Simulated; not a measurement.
# MoH2O4: gradients and densities at the nuclei

What field gradients would nuclear probes meet in MoH2O4? The gradients are computed first, then checked by further runs. The cell is a computed entry of the Materials Project. Planned: a single point, then r2SCAN, then PBE+SOC.

Method: DFT, PBE, plane-wave PAW, default files, scalar-relativistic, as far as a step names no other.

2 further runs of the same task are left out: 2 that didn't finish.

**1. The structure to begin with**

It takes space group P-1 (No. 2, triclinic). The conventional cell has a = 3.691 Å, b = 6.462 Å, c = 7.434 Å, α = 64.57°, β = 80.15°, γ = 76.46°. H (site symmetry 1) has 1 O at 0.98 Å as nearest neighbours. H (site symmetry 1) has 1 O at 0.97 Å as nearest neighbours. Mo (site symmetry 1) is surrounded by 4 O at 1.69 to 1.95 Å. O (site symmetry 1) is surrounded by 1 Mo at 1.70 Å and 1 H at 1.74 Å. O (site symmetry 1) is surrounded by 2 Mo at 1.95 Å. O (site symmetry 1) has 1 Mo at 1.69 Å as nearest neighbours. O (site symmetry 1) has 2 H at 0.97 to 0.98 Å as nearest neighbours.

Coordinates:

```
CELL_PARAMETERS angstrom
3.69111 0.00000 0.00000
1.51301 6.28226 0.00000
1.27163 2.97759 6.69186
ATOMIC_POSITIONS crystal
H 0.48314 0.72923 0.81747
H 0.51686 0.27077 0.18253
H 0.23188 0.17791 0.36616
H 0.76812 0.82209 0.63384
Mo 0.25465 0.66229 0.29277
Mo 0.74535 0.33771 0.70723
O 0.31631 0.75685 0.04049
O 0.68369 0.24315 0.95951
O 0.23497 0.43036 0.62981
O 0.76503 0.56964 0.37019
O 0.12936 0.91095 0.33041
O 0.87064 0.08905 0.66959
O 0.39552 0.29253 0.30296
O 0.60448 0.70747 0.69704
```

**2. Gradients at the starting positions**

Input file input.yaml:

```yaml
crystal:
  lattice:
    - [3.691107266, 0.0, 0.0]
    - [1.5130074989, 6.2822631364, 0.0]
    - [1.2716259811, 2.9775861539, 6.6918578146]
  atoms:
    - { symbol: H, position: [0.48313882, 0.72923444, 0.81746886] }
    - { symbol: H, position: [0.51686118, 0.27076556, 0.18253114] }
    - { symbol: H, position: [0.23188427, 0.17791215, 0.36616038] }
    - { symbol: H, position: [0.76811573, 0.82208785, 0.63383962] }
    - { symbol: Mo, position: [0.25464714, 0.66229086, 0.2927669] }
    - { symbol: Mo, position: [0.74535286, 0.33770914, 0.7072331] }
    - { symbol: O, position: [0.31630878, 0.75684619, 0.04049469] }
    - { symbol: O, position: [0.68369122, 0.24315381, 0.95950531] }
    - { symbol: O, position: [0.23497026, 0.43035627, 0.62980503] }
    - { symbol: O, position: [0.76502974, 0.56964373, 0.37019497] }
    - { symbol: O, position: [0.12935667, 0.91095169, 0.33040628] }
    - { symbol: O, position: [0.87064333, 0.08904831, 0.66959372] }
    - { symbol: O, position: [0.39551981, 0.29253246, 0.30296278] }
    - { symbol: O, position: [0.60448019, 0.70746754, 0.69703722] }
kpoints:
  mp_grid: { grid: [6, 4, 3] }
scf:
  occupations: { method: fermi_dirac, width: 0.02 }
hamiltonian:
  xc: pbe
  pseudopotentials: { kind: paw }
output:
  forces: true
  stress: true
  populations: true
  efg:
    quadrupole_moments_barn: { H: 0.00285783, Mo: -0.022, O: -0.02558 }
    contact_densities: true
```

Launch:

```
> dft run input.yaml --threads 1 --pin off --max-ram 2560MiB --backend cpu --events-out ev --progress --plain --runs-dir out
```

What it wrote:

```text
Warning: RAYON_NUM_THREADS=1 ignored (pool sized by the plan → 1); use --threads N
Mo: output.efg is read without spin–orbit coupling, which moves field gradients at and beside such atoms by some per cent and up to a factor of two; PAW files take it under magnetization.noncollinear and magnetization.spin_orbit
Engine: dft, aarch64-unknown-linux-gnu
Pseudopotentials: kind: paw
Pseudopotential: H, paw, valence charge 1, recommended cutoff 420 eV (normal), H.paw
Pseudopotential: Mo, paw, valence charge 14, recommended cutoff 420 eV (normal), Mo.paw
Pseudopotential: O, paw, valence charge 6, recommended cutoff 420 eV (normal), O.paw
Functional definition: PBE
  parameter kappa = 0.804
  parameter beta = 0.06672455060314922
  exchange = pbe_x(kappa = kappa, mu = beta*pi^2/3)
  correlation = pbe_c(beta = beta)
Crystal: 14 atoms, lattice volume = 155.174 Å³
Basis set: ecut = 420 eV, 3029 PW (Γ), exchange–correlation on 50×90×100 points (8 copies of the dense FFT grid, shifted against one another)
Bands: 54, of which v1, the nominal top of the filled ones, is band 40 counted from 1 (39 counted from 0)
Symmetry: 2 space group operations
Space group: P-1 (ITA 2), of the structure as read, at distance tolerance 5.4e-5 Å
k-points: 38 of 72
Non-local potential: H, projectors of the file, l = 0: 2, l = 1: 1
Non-local potential: Mo, projectors of the file, l = 0: 3, l = 1: 2, l = 2: 2, l = 3: 1
Non-local potential: O, projectors of the file, l = 0: 2, l = 1: 2, l = 2: 1
PAW form: soft (Blöchl's): semilocal exchange-correlation on the pseudo side does not see the compensation charge
PAW one-centre angular grid: H, 110 points (default); XC on 64 Gauss nodes
PAW one-centre angular grid: Mo, 590 points (default); XC on 64 Gauss nodes
PAW one-centre angular grid: O, 110 points (default); XC on 64 Gauss nodes
Initial density: superposition of atomic densities (neutral atoms: chi_scale 0, normalization atom), corrected by the library's trained network
Initial wavefunctions: pseudopotential atomic-orbital guess
Functional: x = pbe(κ = 0.804, μ = 0.2195149727645171), c = pbe(β = 0.06672455060314922)
SCF iter   1: F=—  HF=-14516.600282 eV  |F-HF|=—  |Δ(HF+E_count)|=         —  Δρ=4.27e-3  dr2=3.15e-2  ethr=1.77e-3  ⟨swp⟩=6.6  Hψ=8217  notcnv=0  defer=53
preconditioner: auto → Resta (q_TF=auto, 2.443 Å⁻¹)  ε∞=4.3  [insulator: Δε(μ)=3.308 eV  Ē_g=13.030 eV  σ=0.020 eV  W_gap=1.00  n_scr=38 (ndim 8)  ℏωp=23.8 eV  f_vac=0.167  D(μ)=0.00/eV (n_scr^D=0)  ε∞_Penn≈4.3]
SCF iter   2: F=—  HF=-14516.593047 eV  |F-HF|=—  |Δ(HF+E_count)|=   7.23e-3  Δρ=2.71e-3  dr2=8.47e-3  ethr=3.93e-5  ⟨swp⟩=2.0  Hψ=3840  notcnv=0  defer=298
SCF iter   3: F=—  HF=-14516.591663 eV  |F-HF|=—  |Δ(HF+E_count)|=   1.38e-3  Δρ=1.55e-3  dr2=5.08e-3  ethr=1.06e-5  ⟨swp⟩=2.0  Hψ=3001  notcnv=0  defer=298
SCF iter   4: F=—  HF=-14516.590814 eV  |F-HF|=—  |Δ(HF+E_count)|=   8.49e-4  Δρ=4.24e-4  dr2=4.04e-4  ethr=6.35e-6  ⟨swp⟩=2.0  Hψ=2498  notcnv=0  defer=298
SCF iter   5: F=—  HF=-14516.590800 eV  |F-HF|=—  |Δ(HF+E_count)|=   1.35e-5  Δρ=3.02e-4  dr2=1.62e-4  ethr=5.05e-7  ⟨swp⟩=2.0  Hψ=2666  notcnv=0  defer=298
SCF iter   6: F=—  HF=-14516.590793 eV  |F-HF|=—  |Δ(HF+E_count)|=   7.53e-6  Δρ=1.68e-4  dr2=5.86e-5  ethr=2.03e-7  ⟨swp⟩=2.0  Hψ=2746  notcnv=0  defer=298
SCF iter   7: F=—  HF=-14516.590636 eV  |F-HF|=—  |Δ(HF+E_count)|=   1.56e-4  Δρ=5.59e-5  dr2=5.43e-6  ethr=7.33e-8  ⟨swp⟩=2.1  Hψ=2448  notcnv=0  defer=298
SCF iter   8: F=—  HF=-14516.590639 eV  |F-HF|=—  |Δ(HF+E_count)|=   2.66e-6  Δρ=2.55e-5  dr2=1.01e-6  ethr=6.79e-9  ⟨swp⟩=2.0  Hψ=2651  notcnv=0  defer=298
SCF iter   9: F=—  HF=-14516.590639 eV  |F-HF|=—  |Δ(HF+E_count)|=   4.07e-7  Δρ=1.03e-5  dr2=1.75e-7  ethr=1.26e-9  ⟨swp⟩=2.0  Hψ=2763  notcnv=0  defer=298
SCF iter  10: F=-14516.590640 eV  HF=-14516.590640 eV  |F-HF|=2.75e-8  |Δ(HF+E_count)|=   9.76e-8  Δρ=4.28e-6  dr2=2.54e-8  ethr=1.25e-10  ⟨swp⟩=11.7  Hψ=8968  notcnv=0
SCF 1 converged in 10 iterations: F = -14516.590640 eV  dr2 = 2.54e-8
SCF converged after 10 iterations
Free energy (F): -14516.590640 eV
Harris-Foulkes:  -14516.590640 eV  (|F-HF|=2.75e-8)
Internal energy: -14516.590640 eV  (E = F + TS)
E sigma→0 (E₀):  -14516.590640 eV
Fermi energy:    4.766607 eV
--- Per-component energies (eV) ---
  E_band       = -813.956033
  E_kinetic    = 2329.271326
  E_local      = -7636.945596  (includes V_loc(G=0)·N_el)
  E_nonlocal   = 672.315805
  E_hartree    = 2821.804863
  E_xc         = -986.316537
  E_vxc        = -1247.916589  (∫ρ·V_xc dr)
  E_paw        = -7667.845843  (= ΣΔE_a)
  E_vpaw       = -574.304653  (= ΣTr[D̂ρ^β])
  E_aug_tail   = 0.014794  (compensation charges beyond the density's cutoff)
  E_ewald      = -4048.889452
  E_smearing   = -0.000000  (= −TS)
  E_closure    = -0.000000  (closes the sum)
  Σ components = -14516.590640   (vs F -14516.590640, Δ=0.00e0)
--- Forces (eV/Å), atoms counted from 1 ---
  atom   1  H     -0.04698552     0.16416624     0.24583074
  atom   2  H      0.04698552    -0.16416624    -0.24583074
  atom   3  H     -0.19365542    -0.16228730     0.06569589
  atom   4  H      0.19365542     0.16228730    -0.06569589
  atom   5  Mo    -0.02481892    -0.52339734     0.45027855
  atom   6  Mo     0.02481892     0.52339734    -0.45027855
  atom   7  O      0.01704776    -0.09013050    -0.74744349
  atom   8  O     -0.01704776     0.09013050     0.74744349
  atom   9  O     -0.00194413     0.03232755     0.03335371
  atom  10  O      0.00194413    -0.03232755    -0.03335371
  atom  11  O     -0.02029954     0.78397226     0.11084172
  atom  12  O      0.02029954    -0.78397226    -0.11084172
  atom  13  O      0.14962995     0.18692284     0.11992522
  atom  14  O     -0.14962995    -0.18692284    -0.11992522
  max |Σ_I F_I| component: 0.00e0 eV/Å
--- Stress (GPa, compression-positive) ---
        3.599025       0.035923      -0.427860
        0.035923       5.767676       0.668556
       -0.427859       0.668556       5.759499
  P = ⅓ Tr σ = 5.0421 GPa (50.421 kbar)
--- PAW observables at the nuclei: V_zz in 10²¹ V/m², potentials from the cell's mean, atoms counted from 1 ---
  atom   1  H  V_zz =    +3.501314   η = 0.1430   by run symmetry: allowed   C_q = +0.2419 MHz
            electrostatic potential = -37.563201 V   contact ρ = 2.872500 e/Å³
  atom   2  H  V_zz =    +3.501314   η = 0.1430   by run symmetry: allowed   C_q = +0.2419 MHz
            electrostatic potential = -37.563201 V   contact ρ = 2.872500 e/Å³
  atom   3  H  V_zz =    +3.906746   η = 0.1105   by run symmetry: allowed   C_q = +0.2700 MHz
            electrostatic potential = -37.527041 V   contact ρ = 2.935688 e/Å³
  atom   4  H  V_zz =    +3.906746   η = 0.1105   by run symmetry: allowed   C_q = +0.2700 MHz
            electrostatic potential = -37.527041 V   contact ρ = 2.935688 e/Å³
  atom   5  Mo V_zz =    -6.910891   η = 0.6553   by run symmetry: allowed   C_q = +3.6763 MHz
            electrostatic potential = -6343.275053 V   contact ρ = 595295.475466 e/Å³
  atom   6  Mo V_zz =    -6.910891   η = 0.6553   by run symmetry: allowed   C_q = +3.6763 MHz
            electrostatic potential = -6343.275053 V   contact ρ = 595295.475466 e/Å³
  atom   7  O  V_zz =    +4.836941   η = 0.4464   by run symmetry: allowed   C_q = -2.9918 MHz
            electrostatic potential = -619.411945 V   contact ρ = 2160.936288 e/Å³
  atom   8  O  V_zz =    +4.836941   η = 0.4464   by run symmetry: allowed   C_q = -2.9918 MHz
            electrostatic potential = -619.411945 V   contact ρ = 2160.936288 e/Å³
  atom   9  O  V_zz =    +6.409124   η = 0.9244   by run symmetry: allowed   C_q = -3.9642 MHz
            electrostatic potential = -619.192582 V   contact ρ = 2156.910794 e/Å³
  atom  10  O  V_zz =    +6.409124   η = 0.9244   by run symmetry: allowed   C_q = -3.9642 MHz
            electrostatic potential = -619.192582 V   contact ρ = 2156.910794 e/Å³
  atom  11  O  V_zz =    +4.722570   η = 0.0548   by run symmetry: allowed   C_q = -2.9210 MHz
            electrostatic potential = -619.576093 V   contact ρ = 2161.238189 e/Å³
  atom  12  O  V_zz =    +4.722570   η = 0.0548   by run symmetry: allowed   C_q = -2.9210 MHz
            electrostatic potential = -619.576093 V   contact ρ = 2161.238189 e/Å³
  atom  13  O  V_zz =   -14.616822   η = 0.6153   by run symmetry: allowed   C_q = +9.0408 MHz
            electrostatic potential = -619.195324 V   contact ρ = 2153.923843 e/Å³
  atom  14  O  V_zz =   -14.616822   η = 0.6153   by run symmetry: allowed   C_q = +9.0408 MHz
            electrostatic potential = -619.195324 V   contact ρ = 2153.923843 e/Å³
--- Band table (eV; the first three rows and the last of 38) ---
  k-point 0: bands = ["-57.7968", "-57.7892", "-32.2487", "-32.2116", "-32.0926", "-32.0420", "-31.8462", "-31.8164", "-15.6001", "-15.4672", "-14.3058", "-13.7359", "-12.8107", "-12.7557", "-12.6076", "-12.5908", "-3.5441", "-3.3103", "-2.0458", "-1.9613", "-1.7314", "-1.2021", "-0.3921", "-0.2629", "-0.1212", "0.5635", "0.6986", "0.7640", "1.0092", "1.0463", "1.7509", "1.7793", "1.7928", "1.9052", "2.0764", "2.1866", "2.4487", "2.7665", "2.7826", "3.0409", "6.5364", "6.6718", "7.6097", "7.6868", "8.1004", "8.4168", "9.2405", "9.7484", "9.9030", "10.6724", "11.2332", "13.7124", "13.9778", "14.1820"]
  k-point 1: bands = ["-57.7968", "-57.7892", "-32.2484", "-32.2117", "-32.0923", "-32.0426", "-31.8462", "-31.8164", "-15.5715", "-15.4829", "-14.3241", "-13.7385", "-12.8498", "-12.7293", "-12.6078", "-12.5751", "-3.4165", "-3.2988", "-1.9764", "-1.8253", "-1.7136", "-1.6082", "-0.6333", "-0.1860", "0.0883", "0.2577", "0.6792", "0.8071", "1.0826", "1.3590", "1.4889", "1.6700", "1.8784", "1.9470", "2.0839", "2.2239", "2.5390", "2.7361", "2.8622", "2.9987", "6.5687", "6.6401", "7.4078", "7.8643", "8.1111", "8.4130", "9.2890", "9.6764", "10.2858", "10.7334", "11.2750", "12.5980", "13.7247", "14.3107"]
  k-point 2: bands = ["-57.7968", "-57.7892", "-32.2486", "-32.2116", "-32.0924", "-32.0425", "-31.8462", "-31.8164", "-15.5647", "-15.4671", "-14.3059", "-13.7362", "-12.8445", "-12.7532", "-12.6332", "-12.6106", "-3.5010", "-3.3411", "-1.9374", "-1.7624", "-1.6922", "-1.0581", "-0.4193", "-0.1492", "-0.1022", "0.5470", "0.6512", "0.7016", "0.8260", "0.8835", "1.4485", "1.7437", "1.8232", "1.9616", "2.0970", "2.1600", "2.3759", "2.6596", "2.8562", "3.0417", "6.5958", "6.7065", "7.4750", "7.7181", "8.1127", "8.4127", "9.2449", "9.7695", "10.4437", "10.9262", "11.3269", "13.0110", "13.4123", "14.2102"]
  k-point 37: bands = ["-57.7898", "-57.7897", "-32.2282", "-32.2189", "-32.0742", "-32.0690", "-31.9421", "-31.9375", "-15.4534", "-15.4063", "-13.3648", "-13.3556", "-12.7340", "-12.6900", "-12.6614", "-12.5827", "-3.4975", "-3.4145", "-1.9726", "-1.9367", "-1.2170", "-1.0683", "-0.9015", "-0.7454", "-0.5975", "-0.3418", "-0.1648", "0.0607", "0.3237", "0.5791", "0.9980", "1.4465", "1.9983", "2.1524", "2.3381", "2.5111", "2.6965", "2.7739", "2.8890", "2.9751", "6.4098", "6.4958", "7.0802", "7.2460", "7.9123", "7.9515", "10.0903", "10.1737", "10.9373", "11.2783", "13.3665", "13.4829", "13.8531", "14.7120"]
--- Löwdin populations: 14 sites ---
  site symbol       q [e]
     0      H      0.6021
     1      H      0.6021
     2      H      0.5936
     3      H      0.5936
     4     Mo     12.3616
     5     Mo     12.3616
     6      O      6.4188
     7      O      6.4188
     8      O      6.6717
     9      O      6.6717
    10      O      6.4159
    11      O      6.4159
    12      O      6.6704
    13      O      6.6704
  spilling = 0.006651 (of n_electrons = 80.000000)
```

Wall time 27 s (1 thread of Arm Neoverse V1, shared host); peak memory 0.51 GiB.

The run ends with gap on the mesh 3.23 eV, largest force 0.792 eV/Å, pressure 5.0 GPa.

The printed gradients, by site:

| site | atoms | first shell | V_zz (10²¹ V/m²) | η | C_Q (MHz) |
| --- | --- | --- | --- | --- | --- |
| H1 | 1, 2 | 1 O at 0.98 Å; also 1 O at 1.74 Å | 3.50 | 0.14 | 0.242 (²H) |
| H3 | 3, 4 | 1 O at 0.97 Å; also 2 O at 1.98–2.33 Å | 3.91 | 0.11 | 0.270 (²H) |
| Mo | 5, 6 | 4 O at 1.69–1.95 Å; also 2 O at 2.29–2.30 Å | -6.91 | 0.66 | 3.68 (⁹⁵Mo) |
| O7 | 7, 8 | 1 Mo at 1.70 Å; also 1 H at 1.74 Å | 4.84 | 0.45 | -2.99 (¹⁷O) |
| O9 | 9, 10 | 3 Mo at 1.95–2.30 Å | 6.41 | 0.92 | -3.96 (¹⁷O) |
| O11 | 11, 12 | 1 Mo at 1.69 Å; also 2 H at 1.98–2.33 Å | 4.72 | 0.05 | -2.92 (¹⁷O) |
| O13 | 13, 14 | 2 H at 0.97–0.98 Å, 1 Mo at 2.29 Å | -14.62 | 0.62 | 9.04 (¹⁷O) |

C_Q = eQV_zz/h, which is 24.18 MHz for Q = 1 b and V_zz = 10²¹ V/m²; η = (V_xx − V_yy)/V_zz. Q values from Pyykkö, Mol. Phys. 116, 1328 (2018).

Direction of the V_zz axis (Cartesian unit vector):

```csv
site,atom,x,y,z
H1,1,-0.28,0.49,0.82
H3,3,0.72,0.53,-0.46
Mo,5,-0.13,0.78,0.62
O7,7,1.00,0.01,0.04
O11,11,1.00,0.07,0.06
O13,13,0.73,-0.37,0.57
```

(Continued in part 2 of 3.)
